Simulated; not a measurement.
These are results of DFT PBE, scalar-relativistic, plane waves, PAW, not measurements. Cutoff 420 eV, Γ-centred meshes of about 0.25 Å⁻¹ or finer for metals and 0.3 Å⁻¹ for insulators (2π included), Gaussian smearing. No spin polarisation. Cell and atoms relax within the symmetry of the start, first on a coarse mesh.

One candidate of a structure search for HfH2 was a random cell (P4/nmm), with a guessed size:

```
Hf H
1.0
     4.83084    0.00000    0.00000
     0.00000    4.83084    0.00000
     0.00000    0.00000    3.52579
Hf H
2 4
Direct
  0.50000 0.00000 0.33973
  0.00000 0.50000 0.66027
  0.50000 0.00000 0.86047
  0.00000 0.50000 0.13953
  0.00000 0.00000 0.00000
  0.50000 0.50000 0.00000
```

Problem. Where does the relaxation end?

Solution. It goes from P4/nmm at 13.7 Å³/atom to P4/nmm at 8.6 Å³/atom, and is of the Cu2Sb type. Conventional cell: a = 3.153 Å, c = 5.177 Å. Hf is surrounded by 5 H at 2.04–2.10 Å, 4 H at 2.26 Å, 1 H at 3.14 Å and 8 Hf at 3.15–3.28 Å; H on a site of symmetry 4mm has 1 Hf at 2.04 Å, 4 Hf at 2.26 Å and 4 H at 2.35 Å; H on a site of symmetry -4m2 is surrounded by 4 Hf at 2.10 Å and 8 H at 2.23–2.35 Å.

Space group P4/nmm:1 (No. 129). a = 3.153 Å, b = 3.153 Å, c = 5.177 Å, α = 90.00°, β = 90.00°, γ = 90.00°
```json
{"atom": "Hf", "site": "2c", "symmetry": "4mm", "x": "0.5000", "y": "0.0000", "z": "0.2680"}
{"atom": "H", "site": "2c", "symmetry": "4mm", "x": "0.5000", "y": "0.0000", "z": "0.6622"}
{"atom": "H", "site": "2a", "symmetry": "-4m2", "x": "0.0000", "y": "0.0000", "z": "0.0000"}
```

Problem. Compare it with the best structure found for HfH2 at this level.

Solution. It lies 105 meV/atom above the lowest cell, into which a cell as deposited in COD also relaxes. Space group I4/mmm (No. 139), tetragonal, a = 3.494 Å, c = 4.300 Å. Around Hf lie 8 H at 2.05 Å; H is surrounded by 4 Hf at 2.05 Å, 2 H at 2.15 Å and 4 H at 2.47 Å. Counting H atoms around Hf (those within 1.25 times the shortest such distance or 1.15 times the sum of covalent radii), the guess's end has Hf 9 and the lowest cell has Hf 8. The lowest cell has 8.7 Å³/atom and no gap on its mesh; the guess's end has none either.

Spin–orbit coupling, which can matter for Hf, is left out. With hydrogen, zero-point motion can shift such differences by 10 meV/atom or more. The guess's end is held by its symmetry and can be a saddle point. Forms with larger cells weren't tried and may lie lower. Some structure types and database cells were kept out of the candidates from the start, so a known form may be missing.

Run times: 4 of the runs behind this (PBE cell relaxation; inputs of 3 to 6 atoms) took 38 to 78 s of wall time each, on one thread of Intel Xeon Platinum 8259CL (Skylake/Cascade Lake). Launch command: `dft run input.yaml --threads 1 --pin off --max-ram 2560MiB --backend cpu --events-out ev --progress --plain --runs-dir out`. The hosts were shared, so the times are rough. The program was a development build.
